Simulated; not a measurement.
# Structures of ZnO: which is lowest?

Plane-wave DFT with scalar-relativistic PAW potentials, cutoff 500 eV, Γ-centred meshes chosen by cell and gap, Gaussian smearing with energies taken to zero width. Every cell was relaxed (cell and atoms) in a run of its own, within the symmetry of its start. Functional: r2SCAN.

Relaxed structures (starts from databases or built by putting these elements on another compound's sites):
A. Fm-3m, 2 atoms in the computed cell, a = 4.268 Å; sites (symmetry × multiplicity) Zn m-3m × 4, O m-3m × 4; start: database
B. F-43m, 2 atoms in the computed cell, a = 4.553 Å; sites (symmetry × multiplicity) Zn -43m × 4, O -43m × 4; start: built
C. P6_3mc, 4 atoms in the computed cell, a = 3.235 Å, c = 5.212 Å; sites (symmetry × multiplicity) Zn 3m. × 2, O 3m. × 2; start: database
D. P4_2/mnm, 8 atoms in the computed cell, a = 5.512 Å, c = 3.250 Å; sites (symmetry × multiplicity) Zn m.2m × 4, O m.2m × 4; start: database

**Question.** Rank them by energy. Could pressure change the order?

**Answer.**
| structure | group | E − E(lowest) (meV/atom) | V (Å³/atom) | gap on mesh (eV) |
| --- | --- | --- | --- | --- |
| C | P6_3mc | 0.0 | 11.81 | 1.24 |
| B | F-43m | 8.9 | 11.80 | 1.13 |
| D | P4_2/mnm | 33 | 12.34 | 1.21 |
| A | Fm-3m | 103 | 9.71 | 1.57 |

C is lowest, 9 meV/atom under B. A is denser by 2.09 Å³/atom, so pressure favours it: ΔE/ΔV, with ΔE in eV and 1 eV/Å³ = 160.2 GPa, gives about 8 GPa for equal enthalpy if both cells were rigid, a rough figure since the two compress differently. Other structures may lie lower than all of these, and vibrations aren't counted.

Run times: 4 timed runs behind this (r2SCAN cell relaxation; inputs of 2 to 8 atoms) took 4.5 to 47 s of wall time each, on 1 to 8 threads of various AMD EPYC and Intel Xeon processors. Launch command of the longest: `dft run input.yaml --threads 2 --pin off --max-ram 5120MiB --backend cpu --events-out ev --progress --plain --runs-dir out`. The hosts were shared with other jobs. The program was a development build.
